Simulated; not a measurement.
**YPb3 (Pm-3m)**

These are results of an electronic-structure code, DFT PBEsol, scalar-relativistic, plane waves, PAW, not measurements.

Cutoff 420 eV; k points 10×10×10 on the computed 4-atom cell (Γ-centred); Gaussian smearing, width 0.10 eV; no spin polarisation.

The structure is relaxed at this level of theory with its symmetry kept. Whether it is the stable form of this composition wasn't checked.

```
Y Pb
1.0
     4.80709    0.00000    0.00000
     0.00000    4.80709    0.00000
     0.00000    0.00000    4.80709
Y Pb
1 3
Direct
  0.00000 0.00000 0.00000
  0.00000 0.50000 0.50000
  0.50000 0.00000 0.50000
  0.50000 0.50000 0.00000
```

**Question.** Formation energy from the elements' standard states (uncorrected)?

**Answer.** -0.343 eV/atom.

**Question.** Density of states at the Fermi level?

**Answer.** 2.84 states/eV per cell.

**Question.** Löwdin character within 0.5 eV of the Fermi level?

**Answer.** Pb 6p 55 %, Y 4d 31 %, Pb 6s 10 %.

**Question.** Bulk modulus?

**Answer.** 57 GPa.

**Question.** Its pressure derivative?

**Answer.** 4.8.

**Question.** Bader charges (e)?

**Answer.** Y (1 in the cell) 1.39, Pb (3 in the cell) -0.46.

Spin-orbit coupling is left out, which matters for the bands of heavy elements.

Cost: 6 runs of about 2.4 core-minutes in all, on Arm Neoverse V2 (shared hosts).